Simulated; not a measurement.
# K3CrO8 (I-42m): reference runs

Aim: a first look at K3CrO8 with PBE, on the cell as given and on a disturbed one.

Program: an electronic-structure code. These are calculated values, not measurements. Logs are shortened: lines on timing, memory, paths and dates and some standing lists are left out, and cuts for length are marked.

## 1. The structure

Symmetry: I-42m, No. 121, tetragonal system. Conventional cell: a = 6.694 Å, b = 6.694 Å, c = 7.574 Å, α = 90.00°, β = 90.00°, γ = 90.00°. Cr (site symmetry -42m) has 8 O at 1.88 to 1.96 Å as nearest neighbours. K (site symmetry -4) is surrounded by 8 O at 2.66 to 3.00 Å. K (site symmetry -42m) is surrounded by 8 O at 2.72 to 2.78 Å. O (site symmetry m) has 1 O at 1.45 Å as nearest neighbours. O (site symmetry m) has 1 O at 1.45 Å as nearest neighbours.

## 2. Single point, PBE, collinear spin, ferromagnetic start

File input.yaml:

```yaml
crystal:
  lattice:
    - [-3.347, 3.347, 3.7868]
    - [3.347, -3.347, 3.7868]
    - [3.347, 3.347, -3.7868]
  atoms:
    - { symbol: Cr, position: [0.0, 0.0, 0.0], spin: 3.0 }
    - { symbol: K, position: [0.25, 0.75, 0.5] }
    - { symbol: K, position: [0.75, 0.25, 0.5] }
    - { symbol: K, position: [0.5, 0.5, 0.0] }
    - { symbol: O, position: [0.19351, 0.78029, 0.0] }
    - { symbol: O, position: [0.80649, 0.80649, 0.58678] }
    - { symbol: O, position: [0.78029, 0.19351, 0.0] }
    - { symbol: O, position: [0.21971, 0.21971, 0.41322] }
    - { symbol: O, position: [0.95233, 0.68267, 0.0] }
    - { symbol: O, position: [0.04767, 0.04767, 0.73034] }
    - { symbol: O, position: [0.68267, 0.95233, 0.0] }
    - { symbol: O, position: [0.31733, 0.31733, 0.26966] }
hamiltonian:
  xc: pbe
  pseudopotentials: { kind: paw }
magnetization:
  spin_polarized: true
kpoints:
  mp_grid: { grid: [6, 6, 6] }
scf:
  occupations: { method: fermi_dirac, width: 0.05 }
output:
  forces: true
  stress: true
  eigenvalues: true
```

Potentials or basis: built-in PAW.

Started as:

```bash
> dft run input.yaml --threads 4 --pin off --max-ram 11264MiB --backend cpu --events-out ev --progress --plain --runs-dir out
```

What it wrote:

```text
Warning: RAYON_NUM_THREADS=4 ignored (pool sized by the plan → 4); use --threads N
Engine: dft, aarch64-unknown-linux-gnu
Pseudopotentials: kind: paw
Pseudopotential: Cr, paw, valence charge 14, recommended cutoff 420 eV (normal), Cr.paw
Pseudopotential: K, paw, valence charge 9, recommended cutoff 420 eV (normal), K.paw
Pseudopotential: O, paw, valence charge 6, recommended cutoff 420 eV (normal), O.paw
Functional definition: PBE
  parameter kappa = 0.804
  parameter beta = 0.06672455060314922
  exchange = pbe_x(kappa = kappa, mu = beta*pi^2/3)
  correlation = pbe_c(beta = beta)
Crystal: 12 atoms, lattice volume = 169.685 Å³
Basis set: ecut = 420 eV, 3293 PW (Γ), exchange–correlation on 90×90×90 points (8 copies of the dense FFT grid, shifted against one another)
Bands: 58, of which v1, the nominal top of the filled ones, is band 45 counted from 1 (44 counted from 0)
Symmetry: 8 space group operations
Space group: I-42m (ITA 121), of the structure as read, at distance tolerance 5.5e-5 Å
Magnetic group: BNS 121.327 (UNI 987), of the structure as read, at distance tolerance 5.5e-5 Å
k-points: 30 of 216 (time reversal used)
Non-local potential: Cr, projectors of the file, l = 0: 3, l = 1: 2, l = 2: 3, l = 3: 1
Non-local potential: K, projectors of the file, l = 0: 3, l = 1: 2, l = 2: 2
Non-local potential: O, projectors of the file, l = 0: 2, l = 1: 2, l = 2: 1
PAW form: soft (Blöchl's): semilocal exchange-correlation on the pseudo side does not see the compensation charge
PAW one-centre angular grid: Cr, 590 points (default); XC on 64 Gauss nodes
PAW one-centre angular grid: K, 110 points (default); XC on 64 Gauss nodes
PAW one-centre angular grid: O, 110 points (default); XC on 64 Gauss nodes
Initial density: superposition of atomic densities (chi_scale 0.1, normalization cell, long waves kept (reshape's long-wave potential 0.03 eV rms))
Starting moments: Σ|m| = 3 μB on 1 of 12 sites
Initial wavefunctions: pseudopotential atomic-orbital guess
Functional: x = pbe(κ = 0.804, μ = 0.2195149727645171), c = pbe(β = 0.06672455060314922)
SCF iter   1: F=—  HF=-12532.053934 eV  |F-HF|=—  |Δ(HF+E_count)|=         —  Δρ=7.01e-2 (↑7.01e-2 ↓5.87e-2)  dr2=1.73e1  dr2_m=1.78e0  M=1.000 μB ∫|m|=1.529 μB  β_m=0.30  ethr=3.10e-3  ⟨swp⟩=8.8  Hψ=14887  notcnv=0  defer=14
Mixer restart at iter 1: flushing history
preconditioner: auto → Resta (q_TF=auto, 2.450 Å⁻¹)  ε∞=4.1  [insulator: Δε(μ)=1.288 eV  Ē_g=13.911 eV  σ=0.050 eV  W_gap=1.00  n_scr=42 (ndim 8)  ℏωp=24.7 eV  f_vac=0.000  D(μ)=0.00/eV (n_scr^D=0)  ε∞_Penn≈4.1]
spin=Collinear: Resta preconditioning applied to the charge; magnetization (m = ρ↑ − ρ↓) channel mixes plain (no charge-response kernel on spin).
SCF iter   2: F=—  HF=-12527.708708 eV  |F-HF|=—  |Δ(HF+E_count)|=    4.35e0  Δρ=4.58e-2 (↑4.58e-2 ↓4.04e-2)  dr2=6.91e0  dr2_m=8.42e-1  M=1.000 μB ∫|m|=1.530 μB  β_m=0.56  ethr=3.10e-3  ⟨swp⟩=3.2  Hψ=6783  notcnv=0  defer=371
SCF iter   3: F=—  HF=-12524.767898 eV  |F-HF|=—  |Δ(HF+E_count)|=    2.94e0  Δρ=9.53e-3 (↑9.53e-3 ↓9.46e-3)  dr2=4.53e-1  dr2_m=2.71e-2  M=1.000 μB ∫|m|=1.486 μB  β_m=0.61  ethr=3.10e-3  ⟨swp⟩=4.5  Hψ=6978  notcnv=0  defer=370
SCF iter   4: F=—  HF=-12524.684516 eV  |F-HF|=—  |Δ(HF+E_count)|=   8.34e-2  Δρ=4.99e-3 (↑4.96e-3 ↓4.99e-3)  dr2=1.46e-1  dr2_m=9.98e-4  M=1.000 μB ∫|m|=1.457 μB  β_m=0.60  ethr=5.09e-4  ⟨swp⟩=4.0  Hψ=6130  notcnv=0  defer=296
SCF iter   5: F=—  HF=-12524.669450 eV  |F-HF|=—  |Δ(HF+E_count)|=   1.51e-2  Δρ=1.87e-3 (↑1.83e-3 ↓1.87e-3)  dr2=2.28e-2  dr2_m=1.43e-4  M=1.000 μB ∫|m|=1.446 μB  β_m=0.69  ethr=1.64e-4  ⟨swp⟩=2.0  Hψ=5265  notcnv=0  defer=297
SCF iter   6: F=—  HF=-12524.672176 eV  |F-HF|=—  |Δ(HF+E_count)|=   2.73e-3  Δρ=6.63e-4 (↑6.63e-4 ↓5.03e-4)  dr2=1.97e-3  dr2_m=2.81e-5  M=1.000 μB ∫|m|=1.432 μB  β_m=0.77  ethr=2.57e-5  ⟨swp⟩=2.5  Hψ=5907  notcnv=0  defer=297
SCF iter   7: F=—  HF=-12524.673352 eV  |F-HF|=—  |Δ(HF+E_count)|=   1.18e-3  Δρ=5.00e-4 (↑5.00e-4 ↓4.06e-4)  dr2=1.33e-3  dr2_m=8.00e-6  M=1.000 μB ∫|m|=1.433 μB  β_m=0.65  ethr=2.22e-6  ⟨swp⟩=2.0  Hψ=6438  notcnv=0  defer=297
SCF iter   8: F=—  HF=-12524.673358 eV  |F-HF|=—  |Δ(HF+E_count)|=   5.84e-6  Δρ=1.33e-4 (↑1.33e-4 ↓1.06e-4)  dr2=1.14e-4  dr2_m=4.80e-7  M=1.000 μB ∫|m|=1.430 μB  β_m=0.82  ethr=1.50e-6  ⟨swp⟩=2.0  Hψ=6219  notcnv=0  defer=297
SCF iter   9: F=—  HF=-12524.673425 eV  |F-HF|=—  |Δ(HF+E_count)|=   6.77e-5  Δρ=3.18e-5 (↑3.18e-5 ↓2.41e-5)  dr2=6.47e-6  dr2_m=5.09e-8  M=1.000 μB ∫|m|=1.430 μB  β_m=0.91  ethr=1.28e-7  ⟨swp⟩=2.0  Hψ=4728  notcnv=0  defer=297
SCF iter  10: F=—  HF=-12524.673425 eV  |F-HF|=—  |Δ(HF+E_count)|=   3.16e-8  Δρ=2.13e-5 (↑2.13e-5 ↓1.64e-5)  dr2=2.71e-6  dr2_m=1.21e-8  M=1.000 μB ∫|m|=1.430 μB  β_m=0.96  ethr=7.27e-9  ⟨swp⟩=2.0  Hψ=4579  notcnv=0  defer=297
SCF iter  11: F=—  HF=-12524.673425 eV  |F-HF|=—  |Δ(HF+E_count)|=   1.58e-7  Δρ=3.06e-6 (↑3.06e-6 ↓2.55e-6)  dr2=4.51e-8  dr2_m=7.83e-10  M=1.000 μB ∫|m|=1.430 μB  β_m=0.88  ethr=3.04e-9  ⟨swp⟩=2.0  Hψ=4625  notcnv=0  defer=297
SCF iter  12: F=—  HF=-12524.673425 eV  |F-HF|=—  |Δ(HF+E_count)|=   7.56e-9  Δρ=3.87e-6 (↑3.87e-6 ↓3.41e-6)  dr2=1.11e-7  dr2_m=1.11e-10  M=1.000 μB ∫|m|=1.430 μB  β_m=0.94  ethr=5.06e-11  ⟨swp⟩=2.0  Hψ=6150  notcnv=0  defer=297
SCF iter  13: F=-12524.673425 eV  HF=-12524.673425 eV  |F-HF|=2.74e-9  |Δ(HF+E_count)|=   7.76e-9  Δρ=7.76e-7 (↑7.76e-7 ↓7.05e-7)  dr2=3.72e-9  dr2_m=6.78e-12  M=1.000 μB ∫|m|=1.430 μB  ethr=5.06e-11  ⟨swp⟩=12.1  Hψ=14386  notcnv=0
SCF 1 converged in 13 iterations: F = -12524.673425 eV  dr2 = 3.72e-9
SCF converged after 13 iterations
Magnetization: 1.0000 μB (45.0000 up, 44.0000 down)
Absolute magnetization: 1.4403 μB (∫|ρ↑−ρ↓|, with the PAW one-centre terms)
Spin contamination: 0.0226 ħ² per cell (⟨S²⟩ above its minimum at these occupations)
Per-site moments (μB) at R_I (Å): [(0.9418715872042275, 0.7760732704861536), (0.00144493082129556, 1.0953618795623805), (0.0014449308212955184, 1.0953618795623805), (-0.0007181566237340452, 1.1229844136851699), (-0.007212678416066901, 0.5988724358240263), (-0.007212678416066971, 0.5988724358240265), (-0.007212678416066911, 0.5988724358240263), (-0.007212678416066976, 0.5988724358240265), (-0.020671300074120734, 0.5988724358240263), (-0.020671300074120772, 0.5988724358240265), (-0.020671300074120626, 0.5988724358240263), (-0.02067130007412082, 0.5988724358240265)]
Free energy (F): -12524.673425 eV
Harris-Foulkes:  -12524.673425 eV  (|F-HF|=2.74e-9)
Internal energy: -12524.673425 eV  (E = F + TS)
E sigma→0 (E₀):  -12524.673425 eV
Fermi energy:    6.391915 eV
--- Per-component energies (eV) ---
  E_band       = -758.298851
  E_kinetic    = 2494.864092
  E_local      = -7639.785775  (includes V_loc(G=0)·N_el)
  E_nonlocal   = 499.268230
  E_hartree    = 2955.151638
  E_xc         = -1133.895780
  E_vxc        = -1423.679006  (∫ρ·V_xc dr)
  E_paw        = -4796.303796  (= ΣΔE_a)
  E_vpaw       = -599.291702  (= ΣTr[D̂ρ^β])
  E_aug_tail   = 0.019336  (compensation charges beyond the density's cutoff)
  E_ewald      = -4903.991371
  E_smearing   = -0.000000  (= −TS)
  E_closure    = -0.000000  (closes the sum)
  Σ components = -12524.673425   (vs F -12524.673425, Δ=0.00e0)
--- Forces (eV/Å), atoms counted from 1 ---
  atom   1  Cr     0.00000000    -0.00000000     0.00000000
  atom   2  K     -0.00000000    -0.00000000     0.00000000
  atom   3  K     -0.00000000    -0.00000000     0.00000000
  atom   4  K     -0.00000000    -0.00000000     0.00000000
  atom   5  O      0.06594284    -0.06594284    -0.26908439
  atom   6  O      0.06594284     0.06594284     0.26908439
  atom   7  O     -0.06594284     0.06594284    -0.26908439
  atom   8  O     -0.06594284    -0.06594284     0.26908439
  atom   9  O     -0.06163909     0.06163909     0.26607909
  atom  10  O     -0.06163909    -0.06163909    -0.26607909
  atom  11  O      0.06163909    -0.06163909     0.26607909
  atom  12  O      0.06163909     0.06163909    -0.26607909
  max |Σ_I F_I| component: 1.04e-16 eV/Å
--- Stress (GPa, compression-positive) ---
        2.158175      -0.000000       0.000000
       -0.000000       2.158175      -0.000000
        0.000000      -0.000000       1.031745
  P = ⅓ Tr σ = 1.7827 GPa (17.827 kbar)
--- Band table (eV; the first three rows and the last of 60) ---
  k-point 0 ↑: bands = ["-67.5183", "-38.9606", "-38.9606", "-38.7280", "-23.6045", "-23.0919", "-23.0592", "-16.7858", "-16.3576", "-16.2909", "-16.2909", "-9.6006", "-9.5301", "-9.5301", "-9.4054", "-7.0957", "-7.0560", "-7.0560", "-6.8419", "-6.6380", "-6.6380", "-6.5061", "-6.4470", "-6.4470", "-1.2152", "-0.8950", "-0.7536", "-0.2805", "-0.1433", "-0.1433", "-0.0332", "0.3439", "0.3439", "1.0404", "1.0404", "1.7028", "2.5862", "3.2638", "3.4536", "3.4536", "4.9228", "5.0446", "5.1198", "5.1198", "5.3322", "7.7809", "7.8865", "7.8865", "8.1389", "9.7622", "9.7622", "9.9486", "9.9818", "10.6849", "12.9536", "13.0574", "13.1117", "13.1117"]
  k-point 1 ↑: bands = ["-67.5183", "-38.9606", "-38.9606", "-38.7280", "-23.6039", "-23.0908", "-23.0604", "-16.7883", "-16.3593", "-16.2958", "-16.2874", "-9.7159", "-9.5174", "-9.4720", "-9.3196", "-7.1314", "-7.0481", "-7.0368", "-6.8218", "-6.6452", "-6.6278", "-6.5083", "-6.4882", "-6.4522", "-1.1980", "-0.8614", "-0.7662", "-0.2710", "-0.1672", "-0.1481", "-0.0310", "0.3033", "0.3473", "1.0031", "1.0206", "1.7445", "2.6032", "3.2842", "3.3856", "3.4337", "4.9205", "5.0266", "5.0881", "5.1669", "5.3640", "7.7665", "7.8674", "7.8810", "8.1476", "9.5947", "9.7687", "10.0029", "10.1423", "10.9108", "12.8090", "13.0181", "13.2071", "13.2862"]
  k-point 2 ↑: bands = ["-67.5183", "-38.9606", "-38.9606", "-38.7280", "-23.6026", "-23.0884", "-23.0627", "-16.7922", "-16.3587", "-16.3110", "-16.2806", "-9.7958", "-9.4908", "-9.4666", "-9.1970", "-7.1497", "-7.0463", "-7.0296", "-6.7822", "-6.6626", "-6.5917", "-6.5702", "-6.5167", "-6.4608", "-1.1936", "-0.8052", "-0.7778", "-0.2476", "-0.2283", "-0.1634", "-0.0365", "0.2301", "0.3623", "0.9413", "0.9827", "1.8164", "2.6135", "3.2738", "3.3961", "3.4014", "4.8955", "5.0263", "5.0438", "5.2315", "5.4421", "7.7045", "7.8271", "7.8904", "8.0923", "9.3603", "9.7747", "10.0537", "10.4066", "11.4258", "12.7549", "12.9875", "13.3575", "13.3897"]
  k-point 29 ↓: bands = ["-66.3069", "-38.0976", "-37.5136", "-37.5136", "-23.6023", "-23.0793", "-23.0668", "-16.7696", "-16.3613", "-16.3613", "-16.3347", "-9.8211", "-9.6582", "-9.2051", "-9.2051", "-7.1669", "-7.1669", "-7.0690", "-6.7340", "-6.6163", "-6.6163", "-6.5269", "-6.5015", "-6.5015", "-1.3570", "-0.6573", "-0.6573", "-0.3447", "-0.3020", "-0.2295", "-0.1703", "0.4406", "0.4406", "1.1134", "1.1134", "1.7094", "2.7041", "3.2896", "3.6459", "3.6459", "4.9944", "4.9944", "5.2037", "5.2282", "7.2461", "8.2246", "8.2246", "8.3700", "8.4010", "9.2421", "9.3353", "10.6463", "10.6463", "11.8587", "12.6801", "13.4831", "13.4831", "13.7170"]
```

It took 23 s on 4 threads of Arm Neoverse V2, shared host; peak memory 0.78 GiB.

What came out:

| Property | Result |
| --- | --- |
| Free energy | -12524.6734 eV |
| Pressure | 1.8 GPa |
| Largest force | 0.285 eV/Å |
| Band gap on the k mesh | 1.76 eV, indirect (least direct gap 1.95 eV) |
| Net moment | 1.00 μB per cell |
| Absolute moment | 1.44 μB per cell |
| Site moments | Cr +0.94; K +0.00, -0.00; O -0.01, -0.02 μB |

Forces on the atoms (eV/Å):
```
Cr   0.000  0.000  0.000
K    0.000  0.000  0.000
K    0.000  0.000  0.000
K    0.000  0.000  0.000
O    0.066 -0.066 -0.269
O    0.066  0.066  0.269
O   -0.066  0.066 -0.269
O   -0.066 -0.066  0.269
O   -0.062  0.062  0.266
O   -0.062 -0.062 -0.266
O    0.062 -0.062  0.266
O    0.062  0.062 -0.266
```

Stress tensor (GPa, compression positive):
```
2.16 0.00 0.00
0.00 2.16 0.00
0.00 0.00 1.03
```

Caveat: the pressure holds a Pulay correction of +0.6 GPa for the finite cutoff; a cell with one magnetic atom can't hold antiferromagnetic order, which such compounds often take.

(Part 1 of 2 ends here.)
